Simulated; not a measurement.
Debugging a formation energy from the elements of LaPt2 and its elements (Python API).

Script `formation.py`:
```python
from collections import Counter
import warnings

import dft
import numpy as np

PHASES = {
    "LaPt2": (
        [(0.0, 3.887, 3.887), (3.887, 0.0, 3.887), (3.887, 3.887, 0.0)],
        [
            ("La", (0.0, 0.0, 0.0)),
            ("La", (0.25, 0.25, 0.25)),
            ("Pt", (0.625, 0.625, 0.625)),
            ("Pt", (0.125, 0.625, 0.625)),
            ("Pt", (0.625, 0.625, 0.125)),
            ("Pt", (0.625, 0.125, 0.625)),
        ],
    ),
    "La": (
        [(3.77, 0.0, 0.0), (-1.885, 3.26491577, 0.0), (0.0, 0.0, 12.159)],
        [
            ("La", (0.0, 0.0, 0.0)),
            ("La", (0.0, 0.0, 0.5)),
            ("La", (1 / 3, 2 / 3, 0.75)),
            ("La", (2 / 3, 1 / 3, 0.25)),
        ],
    ),
    "Pt": (
        [(0.0, 1.9609, 1.9609), (1.9609, 0.0, 1.9609), (1.9609, 1.9609, 0.0)],
        [
            ("Pt", (0.0, 0.0, 0.0)),
        ],
    ),
}


def build(vectors, sites):
    crystal = dft.Crystal(lattice=dft.Lattice.of(vectors))
    for symbol, position in sites:
        crystal = crystal.atom(symbol, position)
    return crystal


def ground_state(name, crystal):
    calc = crystal.calculation()
    calc = calc.functional(dft.Functional.LDA)
    calc = calc.scf(tolerance=1e-08)
    calc = calc.basis(21 * dft.Ha)
    calc = calc.occupations("gaussian", width=0.1)
    calc = calc.stress()
    calc = calc.relax(force_tolerance=0.03, max_steps=30, fix_cell=["shape"])
    return calc.run(threads=1, backend="cpu")


def counts(outcome):
    return Counter(site.symbol for site in outcome.lattice.sites)

def formation_energy(outcome, mu):
    n = counts(outcome)
    return (outcome.report["energy_sigma0_ev"] - sum(k * mu[element] for element, k in n.items())) / sum(n.values())


def volume_per_atom(outcome):
    return abs(np.linalg.det(outcome.lattice.cell_ang)) / len(outcome.lattice.sites)

warnings.simplefilter("ignore", dft.DeckWarning)

phases = {name: build(*cell) for name, cell in PHASES.items()}

done = {}
for name, crystal in phases.items():
    done[name] = ground_state(name, crystal)
    print(f"{name}: {done[name].report['energy_sigma0_ev']:.4f} eV, {len(done[name].lattice.sites)} atoms")

references = {"La": "La", "Pt": "Pt"}
mu = {element: done[name].report["energy_sigma0_ev"] / len(done[name].lattice.sites) for element, name in references.items()}

target = done["LaPt2"]
heat = formation_energy(target, mu)
n = counts(target)
print("cell content:", dict(n), " volume", round(volume_per_atom(target), 3), "A^3/atom")
print("formation energy", round(heat, 4), "eV/atom,", round(heat * sum(n.values()), 4), "eV per cell")
print("bound against the elements" if heat < 0 else "unbound against the elements")
```

```console
$ python formation.py
Traceback (most recent call last):
  File "formation.py", line 72, in <module>
    done[name] = ground_state(name, crystal)
                 ~~~~~~~~~~~~^^^^^^^^^^^^^^^
  File "formation.py", line 52, in ground_state
    return calc.run(threads=1, backend="cpu")
           ~~~~~~~~^^^^^^^^^^^^^^^^^^^^^^^^^^
  ...
dft.errors.InputError: no k-points: add .kpoints(mesh), or .kpoints with spacing=, density= or length=, or points= for k-points listed one by one  [kpoints.mp_grid]
$ echo $?
1
```
(Library frames cut from the traceback.)

Find the fault and give the corrected script.

The fault: the k-points aren't stated. The correction:

`formation.py`
```python
from collections import Counter
import warnings

import dft
import numpy as np

PHASES = {
    "LaPt2": (
        [(0.0, 3.887, 3.887), (3.887, 0.0, 3.887), (3.887, 3.887, 0.0)],
        [
            ("La", (0.0, 0.0, 0.0)),
            ("La", (0.25, 0.25, 0.25)),
            ("Pt", (0.625, 0.625, 0.625)),
            ("Pt", (0.125, 0.625, 0.625)),
            ("Pt", (0.625, 0.625, 0.125)),
            ("Pt", (0.625, 0.125, 0.625)),
        ],
    ),
    "La": (
        [(3.77, 0.0, 0.0), (-1.885, 3.26491577, 0.0), (0.0, 0.0, 12.159)],
        [
            ("La", (0.0, 0.0, 0.0)),
            ("La", (0.0, 0.0, 0.5)),
            ("La", (1 / 3, 2 / 3, 0.75)),
            ("La", (2 / 3, 1 / 3, 0.25)),
        ],
    ),
    "Pt": (
        [(0.0, 1.9609, 1.9609), (1.9609, 0.0, 1.9609), (1.9609, 1.9609, 0.0)],
        [
            ("Pt", (0.0, 0.0, 0.0)),
        ],
    ),
}


def build(vectors, sites):
    crystal = dft.Crystal(lattice=dft.Lattice.of(vectors))
    for symbol, position in sites:
        crystal = crystal.atom(symbol, position)
    return crystal


def ground_state(name, crystal):
    calc = crystal.calculation()
    calc = calc.functional(dft.Functional.LDA)
    calc = calc.scf(tolerance=1e-08)
    calc = calc.basis(21 * dft.Ha)
    calc = calc.kpoints(spacing=0.33)
    calc = calc.occupations("gaussian", width=0.1)
    calc = calc.stress()
    calc = calc.relax(force_tolerance=0.03, max_steps=30, fix_cell=["shape"])
    return calc.run(threads=1, backend="cpu")


def counts(outcome):
    return Counter(site.symbol for site in outcome.lattice.sites)

def formation_energy(outcome, mu):
    n = counts(outcome)
    return (outcome.report["energy_sigma0_ev"] - sum(k * mu[element] for element, k in n.items())) / sum(n.values())


def volume_per_atom(outcome):
    return abs(np.linalg.det(outcome.lattice.cell_ang)) / len(outcome.lattice.sites)

warnings.simplefilter("ignore", dft.DeckWarning)

phases = {name: build(*cell) for name, cell in PHASES.items()}

done = {}
for name, crystal in phases.items():
    done[name] = ground_state(name, crystal)
    print(f"{name}: {done[name].report['energy_sigma0_ev']:.4f} eV, {len(done[name].lattice.sites)} atoms")

references = {"La": "La", "Pt": "Pt"}
mu = {element: done[name].report["energy_sigma0_ev"] / len(done[name].lattice.sites) for element, name in references.items()}

target = done["LaPt2"]
heat = formation_energy(target, mu)
n = counts(target)
print("cell content:", dict(n), " volume", round(volume_per_atom(target), 3), "A^3/atom")
print("formation energy", round(heat, 4), "eV/atom,", round(heat * sum(n.values()), 4), "eV per cell")
print("bound against the elements" if heat < 0 else "unbound against the elements")
```

After the fix:

Output of `python formation.py`:
```text
LaPt2: -61138.8062 eV, 6 atoms
La: -24304.5953 eV, 4 atoms
Pt: -12245.0202 eV, 1 atoms
cell content: {<Element.LA: 'La'>: 2, <Element.PT: 'Pt'>: 4}  volume 18.974 A^3/atom
formation energy -1.0713 eV/atom, -6.4277 eV per cell
bound against the elements
```

Reading the output:
- Absolute energies stand on the zero of these potentials, so only differences at equal settings mean something.
- The program warned that this SCF threshold is loose for forces or stresses.
- Atoms and volume are relaxed with the cell's shape held, which in cells of lower than cubic symmetry can hide stresses and shift volumes.
- Spin-orbit coupling, which matters for elements this heavy, is left out.
- The cells come from databases of deposited and of computed structures, and not all need be stable phases.
- The compound is the structure given, not necessarily its lowest; energies are at zero temperature, with no correction for gases. A semilocal functional's error on such energies is often 0.05 to 0.1 eV an atom, and 0.1 to 0.3 eV against gases such as O2 or F2.
- The script silences the warnings on its input, which a real study should read.
- Timing: 50 s on 1 thread of Intel(R) Xeon(R) CPU @ 2.60GHz (Ice Lake), on a shared host, peak memory 0.54 GiB.

(Lines on the test bed's own set-up are left out of the output.)
